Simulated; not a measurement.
Single points with r2SCAN, PAW, spin-restricted, at the geometries given.

Task: Rank them by formation energy per atom at these unrelaxed geometries, against the elements' usual phases, most negative first.
A.
Rb2HfF6 (500 eV, 5×5×5 mesh on the cell that ran, as a rule the primitive one, fermi-dirac 0.05 eV)
Space group P-3m1 (No. 164). a = 6.125 Å, b = 6.125 Å, c = 4.808 Å, α = 90.00°, β = 90.00°, γ = 120.00°
| atom | site | symmetry | x | y | z |
| --- | --- | --- | --- | --- | --- |
| Hf | 1a | -3m. | 0.0000 | 0.0000 | 0.0000 |
| F | 6i | .m. | 0.1670 | 0.8330 | 0.2060 |
| Rb | 2d | 3m. | 0.3333 | 0.6667 | 0.6910 |
B.
InF3 (500 eV, 6×6×6 mesh on the cell that ran, as a rule the primitive one, fermi-dirac 0.1 eV)
Space group Pm-3m (No. 221). a = 4.178 Å, b = 4.178 Å, c = 4.178 Å, α = 90.00°, β = 90.00°, γ = 90.00°
```tsv
atom	site	symmetry	x	y	z
In	1a	m-3m	0.0000	0.0000	0.0000
F	3d	4/mm.m	0.5000	0.0000	0.0000
```
C.
HfZn2 (500 eV, 8×8×8 mesh on the cell that ran, as a rule the primitive one, fermi-dirac 0.1157 eV)
Space group Fd-3m:1 (No. 227). a = 7.361 Å, b = 7.361 Å, c = 7.361 Å, α = 90.00°, β = 90.00°, γ = 90.00°
| atom | site | symmetry | x | y | z |
| --- | --- | --- | --- | --- | --- |
| Hf | 8b | -43m | 0.0000 | 0.0000 | 0.5000 |
| Zn | 16c | .-3m | 0.1250 | 0.1250 | 0.1250 |

Result: A (-3.67 eV), B (-2.78 eV), C (-0.25 eV).

Origins: HfZn2, a database entry at a rescaled volume; Rb2HfF6, a database entry at a rescaled volume; InF3, a known structure type with other elements, at an estimated volume. Caveats for one or more cells: the exchange-correlation potential is rough where the density is thin.

Timing: 3 timed runs behind this (inputs of 4 to 9 atoms) needed 30 to 78 s of wall time each, on one thread (processor not recorded). The program was a development build.
